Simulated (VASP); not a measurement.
LaAs under changes of volume

One of the cells (29.672 Å³/atom); the others are scaled copies at fixed shape and fractional positions:

```xyz
2
Lattice="0.0000 3.0959 3.0959 3.0959 0.0000 3.0959 3.0959 3.0959 0.0000" Properties=species:S:1:pos:R:3 pbc="T T T"
La    3.0959    3.0959    3.0959
As    0.0000    0.0000    0.0000
```

* Program: VASP 6.6.1
* Functional: PBE
* Potentials or basis: VASP PAW PBE potentials, release 64 (La, As)
* Cutoff: 520 eV
* k mesh: 8 × 8 × 8
* Occupations: fermi-dirac, width 0.05 eV
* Spin: no spin polarisation

```tsv
volume (Å³/atom)	energy over the lowest point (meV/atom)	pressure (GPa)
27.345	?	?
27.927	24.17	4.5
28.508	10.60	2.9
29.672	0.00	0.1
30.254	1.97	-1.2
30.836	8.19	-2.3
```

What does the run at 27.345 Å³/atom give?

Energy over the lowest point 43.98 meV/atom; pressure 6.3 GPa.

Worked out: A Birch-Murnaghan fit of order 3 (a polynomial in V^(-2/3)) to the other rows has its minimum at 29.71 Å³/atom with B0 = V·E''(V) = 65 GPa and B' = 4.0. It gives 44.07 meV/atom at 27.345 Å³/atom, against the run's 43.98, and -dE/dV = 6.4 GPa, against 6.3.

Energies are extrapolated to zero smearing.

Run times: 6 timed runs behind this (PBE equation of state; inputs of 2 atoms) needed 25 to 54 s of wall time each (median 38 s), on one MPI rank of Intel Xeon Platinum 8488C (Sapphire Rapids). Launch command: `mpirun -np 1 vasp_std > vasp.out`. The hosts were shared with other jobs.
